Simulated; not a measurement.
# CaCo2As2 (I4/mmm): equation of state

Aim: energy against volume of CaCo2As2 in PBE, for its equilibrium volume and stiffness.

Everything below comes from runs of the program. Logs are shortened: lines on timing, memory, paths and dates and some standing lists are left out, and cuts for length are marked.

## Step 1: The crystal as given

Symmetry: I4/mmm, No. 139, tetragonal system. The conventional cell has a = 4.009 Å, b = 4.009 Å, c = 10.094 Å, α = 90.00°, β = 90.00°, γ = 90.00°. As (site symmetry 4mm) has 4 Co at 2.31 Å as nearest neighbours. Co (site symmetry -4m2) has 4 As at 2.31 Å as nearest neighbours. Ca (site symmetry 4/mmm) has 8 As at 3.15 Å and 8 Co at 3.22 Å as nearest neighbours.

The cell is a database's computed one.

## Step 2: Single point, PBE, collinear spin, ferromagnetic start, 15.25 Å³/atom (volume scaled by 0.94)

input.yaml

```yaml
crystal:
  lattice:
    - [-1.9634445935, 1.9634445935, 4.9439793193]
    - [1.9634445935, -1.9634445935, 4.9439793193]
    - [1.9634445935, 1.9634445935, -4.9439793193]
  atoms:
    - { symbol: As, position: [0.63651616, 0.63651616, 0.0] }
    - { symbol: As, position: [0.36348384, 0.36348384, 0.0] }
    - { symbol: Co, position: [0.25, 0.75, 0.5], spin: 2.0 }
    - { symbol: Co, position: [0.75, 0.25, 0.5], spin: 2.0 }
    - { symbol: Ca, position: [0.0, 0.0, 0.0] }
hamiltonian:
  xc: pbe
  pseudopotentials: { kind: paw }
magnetization:
  spin_polarized: true
kpoints:
  mp_grid: { grid: [9, 9, 9] }
scf:
  occupations: { method: fermi_dirac, width: 0.05 }
output:
  forces: true
  stress: true
  eigenvalues: true
  write_density: true
  write_potential: true
  elf: true
  volumetric_format: npy
```

Potentials or basis: built-in PAW.

Launch:

```sh
$ dft run input.yaml --threads 2 --pin off --max-ram 5120MiB --backend cpu --events-out ev --progress --plain --runs-dir out
```

The log of the run:

```text
Warning: RAYON_NUM_THREADS=2 ignored (pool sized by the plan → 2); use --threads N
Engine: dft, x86_64-unknown-linux-gnu
Pseudopotentials: kind: paw
Pseudopotential: As, paw, valence charge 15, recommended cutoff 420 eV (normal), As.paw
Pseudopotential: Co, paw, valence charge 17, recommended cutoff 420 eV (normal), Co.paw
Pseudopotential: Ca, paw, valence charge 10, recommended cutoff 420 eV (normal), Ca.paw
Functional definition: PBE
  parameter kappa = 0.804
  parameter beta = 0.06672455060314922
  exchange = pbe_x(kappa = kappa, mu = beta*pi^2/3)
  correlation = pbe_c(beta = beta)
Crystal: 5 atoms, lattice volume = 76.238 Å³
Basis set: ecut = 420 eV, 1517 PW (Γ), exchange–correlation on 80×80×80 points (8 copies of the dense FFT grid, shifted against one another)
Bands: 47, of which v1, the nominal top of the filled ones, is band 37 counted from 1 (36 counted from 0)
Symmetry: 16 space group operations
Space group: I4/mmm (ITA 139), of the structure as read, at distance tolerance 4.2e-5 Å
Magnetic group: BNS 139.531 (UNI 1191), of the structure as read, at distance tolerance 4.2e-5 Å
k-points: 75 of 729
Non-local potential: As, projectors of the file, l = 0: 2, l = 1: 2, l = 2: 3, l = 3: 1
Non-local potential: Co, projectors of the file, l = 0: 3, l = 1: 2, l = 2: 3, l = 3: 1
Non-local potential: Ca, projectors of the file, l = 0: 3, l = 1: 2, l = 2: 2
PAW form: soft (Blöchl's): semilocal exchange-correlation on the pseudo side does not see the compensation charge
PAW one-centre angular grid: As, 590 points (default); XC on 64 Gauss nodes
PAW one-centre angular grid: Co, 590 points (default); XC on 64 Gauss nodes
PAW one-centre angular grid: Ca, 110 points (default); XC on 64 Gauss nodes
Initial density: superposition of atomic densities (chi_scale 0.1, normalization cell, long waves kept (reshape's long-wave potential 0.00 eV rms))
[... 18 lines left out ...]
SCF iter  13: F=—  HF=-21784.228283 eV  |F-HF|=—  |Δ(HF+E_count)|=   5.50e-8  Δρ=8.76e-6 (↑7.49e-6 ↓8.76e-6)  dr2=1.80e-7  dr2_m=3.26e-10  M=1.260 μB ∫|m|=1.372 μB  β_m=0.76  ethr=4.19e-10  ⟨swp⟩=2.0  Hψ=8896  notcnv=0  defer=235
SCF iter  14: F=—  HF=-21784.228283 eV  |F-HF|=—  |Δ(HF+E_count)|=   1.32e-8  Δρ=6.73e-7 (↑6.73e-7 ↓6.53e-7)  dr2=9.62e-10  dr2_m=8.84e-11  M=1.260 μB ∫|m|=1.372 μB  β_m=0.88  ethr=2.44e-10  ⟨swp⟩=2.0  Hψ=8244  notcnv=0  defer=235
SCF iter  15: F=-21784.228283 eV  HF=-21784.228283 eV  |F-HF|=7.28e-10  |Δ(HF+E_count)|=  4.47e-10  Δρ=6.76e-7 (↑5.75e-7 ↓6.76e-7)  dr2=9.50e-10  dr2_m=2.16e-12  M=1.260 μB ∫|m|=1.372 μB  ethr=1.30e-12  ⟨swp⟩=10.1  Hψ=39260  notcnv=0
SCF 1 converged in 15 iterations: F = -21784.228283 eV  dr2 = 9.50e-10
SCF converged after 15 iterations
Magnetization: 1.2597 μB (37.6299 up, 36.3701 down)
Absolute magnetization: 1.3728 μB (∫|ρ↑−ρ↓|, with the PAW one-centre terms)
Spin contamination: 0.0257 ħ² per cell (⟨S²⟩ above its minimum at these occupations)
Per-site moments (μB) at R_I (Å): [(0.006163905919149877, 0.9328590468570053), (0.006163905919150012, 0.9328590468570053), (0.6139610369382145, 0.9328590468570053), (0.6139610369382148, 0.9328590468570053), (0.009228394496312887, 1.273574490885619)]
Free energy (F): -21784.228283 eV
Harris-Foulkes:  -21784.228283 eV  (|F-HF|=7.28e-10)
Internal energy: -21784.207584 eV  (E = F + TS)
E sigma→0 (E₀):  -21784.217934 eV
Entropy (-TS):   -0.020698 eV (-4.140 meV/atom)
Fermi energy:    14.957740 eV
--- Per-component energies (eV) ---
  E_band       = -1027.234874
  E_kinetic    = 1407.909849
  E_local      = -11421.923507  (includes V_loc(G=0)·N_el)
  E_nonlocal   = -355.951490
  E_hartree    = 5343.796862
  E_xc         = -619.005471
  E_vxc        = -747.604384  (∫ρ·V_xc dr)
  E_paw        = -7570.216651  (= ΣΔE_a)
  E_vpaw       = -597.256193  (= ΣTr[D̂ρ^β])
  E_aug_tail   = 0.000175  (compensation charges beyond the density's cutoff)
  E_ewald      = -8568.817351
  E_smearing   = -0.020698  (= −TS)
  E_closure    = -0.000000  (closes the sum)
  Σ components = -21784.228283   (vs F -21784.228283, Δ=0.00e0)
--- Forces (eV/Å), atoms counted from 1 ---
  atom   1  As    -0.00000000    -0.00000000    -1.02773253
  atom   2  As     0.00000000     0.00000000     1.02773253
  atom   3  Co     0.00000000    -0.00000000     0.00000000
  atom   4  Co     0.00000000     0.00000000     0.00000000
  atom   5  Ca    -0.00000000     0.00000000    -0.00000000
  max |Σ_I F_I| component: 1.73e-18 eV/Å
--- Stress (GPa, compression-positive) ---
       11.298724       0.000000       0.000000
        0.000000      11.298724       0.000000
        0.000000       0.000000      10.435863
  P = ⅓ Tr σ = 11.0111 GPa (110.111 kbar)
--- Band table (eV; the first three rows and the last of 150) ---
  k-point 0 ↑: bands = ["-80.2996", "-80.2901", "-43.7607", "-43.7607", "-43.7083", "-43.7083", "-43.4045", "-43.3932", "-25.7552", "-21.1256", "-21.1008", "-21.1008", "-21.0875", "-21.0875", "-21.0775", "-21.0388", "-21.0375", "-21.0230", "-21.0178", "-6.8232", "-6.8232", "-6.8070", "1.0323", "4.1076", "8.2147", "10.6751", "10.6751", "11.1635", "11.3881", "11.4999", "11.4999", "13.3036", "13.4545", "13.6787", "13.8274", "13.8274", "13.9709", "15.5098", "16.4248", "16.4248", "18.0799", "18.8184", "18.8292", "19.1711", "19.6674", "20.2813", "20.2813"]
  k-point 1 ↑: bands = ["-80.2990", "-80.2907", "-43.7615", "-43.7540", "-43.7152", "-43.7077", "-43.4037", "-43.3938", "-25.7538", "-21.1256", "-21.1015", "-21.1010", "-21.0879", "-21.0874", "-21.0774", "-21.0383", "-21.0373", "-21.0229", "-21.0180", "-6.8387", "-6.8330", "-6.8036", "1.2108", "4.0814", "8.3689", "10.3129", "10.6856", "11.0175", "11.2669", "11.5235", "11.5584", "13.2541", "13.4328", "13.5180", "13.5504", "13.7097", "14.2655", "14.9806", "15.7341", "17.3145", "18.5143", "18.5767", "19.4416", "19.9534", "19.9856", "20.3330", "20.3590"]
  k-point 2 ↑: bands = ["-80.2975", "-80.2920", "-43.7635", "-43.7370", "-43.7327", "-43.7062", "-43.4019", "-43.3953", "-25.7505", "-21.1257", "-21.1032", "-21.1015", "-21.0890", "-21.0871", "-21.0770", "-21.0370", "-21.0369", "-21.0224", "-21.0187", "-6.8715", "-6.8578", "-6.7954", "1.6710", "4.0313", "8.5754", "9.8739", "10.0405", "10.7079", "11.5600", "11.6227", "11.7425", "13.0535", "13.2501", "13.3074", "13.4029", "13.4619", "14.4052", "14.4382", "15.1068", "18.6075", "18.6573", "18.7116", "18.7798", "19.6096", "19.7503", "20.2443", "22.1874"]
  k-point 74 ↓: bands = ["-79.5623", "-79.5533", "-42.9629", "-42.9628", "-42.9123", "-42.9121", "-42.8430", "-42.8320", "-25.7470", "-21.1266", "-21.1018", "-21.1015", "-21.0838", "-21.0835", "-21.0764", "-21.0365", "-21.0319", "-21.0189", "-21.0172", "-6.8268", "-6.8213", "-6.8111", "2.2129", "2.4196", "9.1914", "10.9063", "10.9682", "11.1299", "11.1540", "11.9188", "12.3730", "13.2995", "13.9682", "14.0522", "14.2728", "15.2588", "15.3849", "16.1481", "16.7117", "17.6265", "17.9153", "18.1404", "18.6162", "18.6942", "19.2908", "19.4452", "21.3317"]
```

v_z.tsv:

```text
# z_ang	v_es[eV]	v_tot_up[eV]	v_tot_dn[eV]
# format = dft-planar-average/11
# xc	pbe
# density_cutoff_ev	1680
# datasets	As=:simpson_from_first_knot:soft	Co=:simpson_from_first_knot:soft	Ca=:simpson_from_first_knot:soft
# lattice	-1.963444594	1.963444594	4.943979319
# lattice	1.963444594	-1.963444594	4.943979319
# lattice	1.963444594	1.963444594	-4.943979319
# sites	5
# site	33	0.000000000	0.000000000	6.293845463
# site	33	0.000000000	0.000000000	3.594113176
# site	27	1.963444593	0.000000000	2.471989660
# site	27	0.000000000	1.963444593	2.471989660
# site	20	0.000000000	0.000000000	0.000000000
0.000000	7.986123e0	-4.324503e0	-4.383325e0
0.141759	7.981722e0	-4.311368e0	-4.367628e0
0.283519	7.971925e0	-4.266561e0	-4.314503e0
0.425278	7.966334e0	-4.177542e0	-4.210094e0
0.567038	7.979945e0	-4.030488e0	-4.040487e0
0.708797	8.024155e0	-3.820802e0	-3.804436e0
[... 32 lines left out ...]
5.386857	7.971925e0	-4.266561e0	-4.314503e0
5.528616	7.981722e0	-4.311368e0	-4.367628e0
```

Run time: 24 s. Hardware: 2 threads of AMD EPYC 7B13 (Zen 3), shared host; peak memory 0.74 GiB.

Results:

| Quantity | Value |
| --- | --- |
| Free energy | -21784.2283 eV |
| Pressure | 11.0 GPa |
| Largest force | 1.028 eV/Å |
| Band gap on the k mesh | none (metal or under the smearing width) |
| Net moment | 1.26 μB per cell |
| Absolute moment | 1.37 μB per cell |
| Site moments | As +0.01; Co +0.61; Ca +0.01 μB |

Caveat: forces of over 1 eV/Å show positions far from the minimum, so gaps and moduli don't describe the material at rest.

## Step 3: Single point, PBE, collinear spin, ferromagnetic start, 15.57 Å³/atom (volume scaled by 0.96)

Edit input.yaml of step 2 so:

```diff
@@ -2,5 +2,5 @@
   lattice:
-    - [-1.9634445935, 1.9634445935, 4.9439793193]
-    - [1.9634445935, -1.9634445935, 4.9439793193]
-    - [1.9634445935, 1.9634445935, -4.9439793193]
+    - [-1.9772721237, 1.9772721237, 4.9787972222]
+    - [1.9772721237, -1.9772721237, 4.9787972222]
+    - [1.9772721237, 1.9772721237, -4.9787972222]
   atoms:
@@ -24,5 +24 @@
   eigenvalues: true
-  write_density: true
-  write_potential: true
-  elf: true
-  volumetric_format: npy
```

Potentials or basis: built-in PAW.

Launch:

```sh
$ dft run input.yaml --threads 2 --pin off --max-ram 5120MiB --backend cpu --events-out ev --progress --plain --runs-dir out
```

Wall time 18 s (2 threads of AMD EPYC 7B13 (Zen 3), shared host); peak memory 0.72 GiB.

The run converged. Its results:

* Free energy: -21784.3235 eV
* Pressure: 7.9 GPa
* Largest force: 0.791 eV/Å
* Band gap on the k mesh: none (metal or under the smearing width)
* Net moment: 1.29 μB per cell
* Absolute moment: 1.41 μB per cell
* Site moments: As +0.01; Co +0.63; Ca +0.01 μB

## Step 4: Single point, PBE, collinear spin, ferromagnetic start, 15.90 Å³/atom (volume scaled by 0.98)

Edit input.yaml of step 3 so:

```diff
@@ -2,5 +2,5 @@
   lattice:
-    - [-1.9772721237, 1.9772721237, 4.9787972222]
-    - [1.9772721237, -1.9772721237, 4.9787972222]
-    - [1.9772721237, 1.9772721237, -4.9787972222]
+    - [-1.9909089141, 1.9909089141, 5.0131348399]
+    - [1.9909089141, -1.9909089141, 5.0131348399]
+    - [1.9909089141, 1.9909089141, -5.0131348399]
   atoms:
@@ -24 +24,5 @@
   eigenvalues: true
+  write_density: true
+  write_potential: true
+  elf: true
+  volumetric_format: npy
```

Launch:

```sh
$ dft run input.yaml --threads 2 --pin off --max-ram 5120MiB --backend cpu --events-out ev --progress --plain --runs-dir out
```

Run time: 24 s. Hardware: 2 threads of AMD EPYC 7B13 (Zen 3), shared host; peak memory 0.73 GiB.

The run converged. Its results:

| Property | Result |
| --- | --- |
| Free energy | -21784.3885 eV |
| Pressure | 5.0 GPa |
| Largest force | 0.573 eV/Å |
| Band gap on the k mesh | none (metal or under the smearing width) |
| Net moment | 1.32 μB per cell |
| Absolute moment | 1.44 μB per cell |
| Site moments | As +0.01; Co +0.65; Ca +0.01 μB |

## Step 5: Single point, PBE, collinear spin, ferromagnetic start, 16.22 Å³/atom

Edit input.yaml of step 4 so:

```diff
@@ -2,5 +2,5 @@
   lattice:
-    - [-1.9909089141, 1.9909089141, 5.0131348399]
-    - [1.9909089141, -1.9909089141, 5.0131348399]
-    - [1.9909089141, 1.9909089141, -5.0131348399]
+    - [-2.0043614094, 2.0043614094, 5.0470084001]
+    - [2.0043614094, -2.0043614094, 5.0470084001]
+    - [2.0043614094, 2.0043614094, -5.0470084001]
   atoms:
```

Launch:

```sh
$ dft run input.yaml --threads 2 --pin off --max-ram 5120MiB --backend cpu --events-out ev --progress --plain --runs-dir out
```

It took 24 s on 2 threads of AMD EPYC 7B13 (Zen 3), shared host; peak memory 0.73 GiB.

It converged, with:

```
Free energy            : -21784.4266 eV
Pressure               : 2.5 GPa
Largest force          : 0.374 eV/Å
Band gap on the k mesh : none (metal or under the smearing width)
Net moment             : 1.35 μB per cell
Absolute moment        : 1.48 μB per cell
Site moments           : As +0.01; Co +0.66; Ca +0.01 μB
```

## Step 6: Single point, PBE, collinear spin, ferromagnetic start, 16.55 Å³/atom (volume scaled by 1.02)

Edit input.yaml of step 5 so:

```diff
@@ -2,5 +2,5 @@
   lattice:
-    - [-2.0043614094, 2.0043614094, 5.0470084001]
-    - [2.0043614094, -2.0043614094, 5.0470084001]
-    - [2.0043614094, 2.0043614094, -5.0470084001]
+    - [-2.0176357129, 2.0176357129, 5.0804332709]
+    - [2.0176357129, -2.0176357129, 5.0804332709]
+    - [2.0176357129, 2.0176357129, -5.0804332709]
   atoms:
```

Potentials or basis: built-in PAW.

Launch:

```sh
$ dft run input.yaml --threads 2 --pin off --max-ram 5120MiB --backend cpu --events-out ev --progress --plain --runs-dir out
```

It took 25 s on 2 threads of AMD EPYC 7B13 (Zen 3), shared host; peak memory 0.75 GiB.

Results (log left out):

| Quantity | Value |
| --- | --- |
| Free energy | -21784.4405 eV |
| Pressure | 0.3 GPa |
| Largest force | 0.191 eV/Å |
| Band gap on the k mesh | none (metal or under the smearing width) |
| Net moment | 1.38 μB per cell |
| Absolute moment | 1.52 μB per cell |
| Site moments | As +0.00; Co +0.68; Ca +0.01 μB |

## Step 7: Single point, PBE, collinear spin, ferromagnetic start, 16.87 Å³/atom (volume scaled by 1.04)

Edit input.yaml of step 6 so:

```diff
@@ -2,5 +2,5 @@
   lattice:
-    - [-2.0176357129, 2.0176357129, 5.0804332709]
-    - [2.0176357129, -2.0176357129, 5.0804332709]
-    - [2.0176357129, 2.0176357129, -5.0804332709]
+    - [-2.0307376106, 2.0307376106, 5.1134240217]
+    - [2.0307376106, -2.0307376106, 5.1134240217]
+    - [2.0307376106, 2.0307376106, -5.1134240217]
   atoms:
@@ -24,5 +24 @@
   eigenvalues: true
-  write_density: true
-  write_potential: true
-  elf: true
-  volumetric_format: npy
```

Launch:

```sh
$ dft run input.yaml --threads 2 --pin off --max-ram 5120MiB --backend cpu --events-out ev --progress --plain --runs-dir out
```

Wall time 19 s (2 threads of AMD EPYC 7B13 (Zen 3), shared host); peak memory 0.75 GiB.

Results (log left out):

* Free energy: -21784.4327 eV
* Pressure: -1.8 GPa
* Largest force: 0.022 eV/Å
* Band gap on the k mesh: none (metal or under the smearing width)
* Net moment: 1.41 μB per cell
* Absolute moment: 1.55 μB per cell
* Site moments: As +0.00; Co +0.70; Ca +0.01 μB

## Step 8: Single point, PBE, collinear spin, ferromagnetic start, 17.19 Å³/atom (volume scaled by 1.06)

Edit input.yaml of step 7 so:

```diff
@@ -2,5 +2,5 @@
   lattice:
-    - [-2.0307376106, 2.0307376106, 5.1134240217]
-    - [2.0307376106, -2.0307376106, 5.1134240217]
-    - [2.0307376106, 2.0307376106, -5.1134240217]
+    - [-2.0436725938, 2.0436725938, 5.1459944796]
+    - [2.0436725938, -2.0436725938, 5.1459944796]
+    - [2.0436725938, 2.0436725938, -5.1459944796]
   atoms:
@@ -24 +24,5 @@
   eigenvalues: true
+  write_density: true
+  write_potential: true
+  elf: true
+  volumetric_format: npy
```

Launch:

```sh
$ dft run input.yaml --threads 2 --pin off --max-ram 5120MiB --backend cpu --events-out ev --progress --plain --runs-dir out
```

It took 25 s on 2 threads of AMD EPYC 7B13 (Zen 3), shared host; peak memory 0.77 GiB.

Results (log left out):

- Free energy: -21784.4057 eV
- Pressure: -3.6 GPa
- Largest force: 0.132 eV/Å
- Band gap on the k mesh: none (metal or under the smearing width)
- Net moment: 1.44 μB per cell
- Absolute moment: 1.59 μB per cell
- Site moments: As +0.00; Co +0.72; Ca +0.01 μB

## Step 9: Equation of state, PBE, collinear spin, ferromagnetic start

Potentials or basis: built-in PAW.

This step only gathers the single runs of the series.

What came out:

* Equilibrium volume: 16.59 Å³/atom
* Bulk modulus at fixed shape and positions: 107 GPa
* Pressure derivative of the bulk modulus: 4.7

Energy against volume, from the lowest point:
| volume (Å³/atom) | energy (meV/atom) |
| --- | --- |
| 15.248 | 42.44 |
| 15.572 | 23.39 |
| 15.897 | 10.38 |
| 16.221 | 2.78 |
| 16.545 | 0.00 |
| 16.870 | 1.55 |
| 17.194 | 6.95 |

Caveat: the cell was scaled at fixed shape and fractional positions, which overstates the stiffness of a crystal with free parameters, most of all of layers and chains.
